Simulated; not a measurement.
# Guessed and relaxed cells of ScTaN2

A trial structure of ScTaN2 was built thus: random cell by space group and Wyckoff sites (P-3m1, No. 164). Its size is a rough estimate.

start.cif

```cif
data_structure
_symmetry_space_group_name_H-M 'P 1'
_symmetry_Int_Tables_number 1
_cell_length_a 3.6167
_cell_length_b 3.6167
_cell_length_c 5.1840
_cell_angle_alpha 90.000
_cell_angle_beta 90.000
_cell_angle_gamma 120.000
_cell_volume 58.72
loop_
_atom_site_label
_atom_site_type_symbol
_atom_site_fract_x
_atom_site_fract_y
_atom_site_fract_z
_atom_site_occupancy
Sc1 Sc 0.00000 0.00000 0.00000 1
Ta1 Ta 0.00000 0.00000 0.50000 1
N1 N 0.33333 0.66667 0.63029 1
N2 N 0.66667 0.33333 0.36971 1
```

Theory: DFT PBE, scalar-relativistic, plane waves, PAW. Cutoff 420 eV, Gaussian smearing, Γ-centred meshes. Cell and atoms relax first on a coarse mesh and then on a finer one. In between, the cell is made exact in the group found at 0.06 Å. In metals the finer mesh still leaves noise of several meV/atom or more. The steps can't lower the symmetry of their start. No spin polarisation in the relaxation; trial moments died out in a coarse test.

end.cif

```cif
data_structure
_symmetry_space_group_name_H-M 'P 1'
_symmetry_Int_Tables_number 1
_cell_length_a 3.0757
_cell_length_b 3.0757
_cell_length_c 5.5339
_cell_angle_alpha 90.000
_cell_angle_beta 90.000
_cell_angle_gamma 120.000
_cell_volume 45.34
loop_
_atom_site_label
_atom_site_type_symbol
_atom_site_fract_x
_atom_site_fract_y
_atom_site_fract_z
_atom_site_occupancy
Sc1 Sc 0.00000 0.00000 0.00000 1
Ta1 Ta 0.00000 0.00000 0.50000 1
N1 N 0.33333 0.66667 0.74383 1
N2 N 0.66667 0.33333 0.25617 1
```

The symmetry stays P-3m1 (No. 164). The volume per atom shrinks by 22.8 %, from 14.7 to 11.3 Å³. The shortest distance goes from 2.19 Å (Ta–N) to 2.23 Å (Ta–N). The ratio c/a of the conventional cell changes by a factor of 1.26. The energy falls by about 1.2 eV/atom (the start's value is from the coarse mesh).

```json
{"Volume per atom": "11.33 Å³", "Density": "9.30 g/cm³", "Energy over the elements": "−1.24 eV/atom", "Gap on the 18×18×8 mesh of the 4-atom cell": "0 eV (a metal)"}
```

Energies over the elements count from the elements' standard structures at the same level (N₂ as a molecule), with no fitted energy shifts.

The last run used Gaussian smearing of 0.10 eV. Spin–orbit coupling, which can matter for Ta, is left out. Symmetry constrained the relaxation, so the result can be a saddle point. In all, the 3 runs took 98 s on 1 thread of Arm Neoverse V2 (shared host). Another cell of ScTaN2 relaxed alike, in P6_3/mmc (a Materials Project cell), lies 0.39 eV/atom lower, so this cell isn't the stable form at this level.
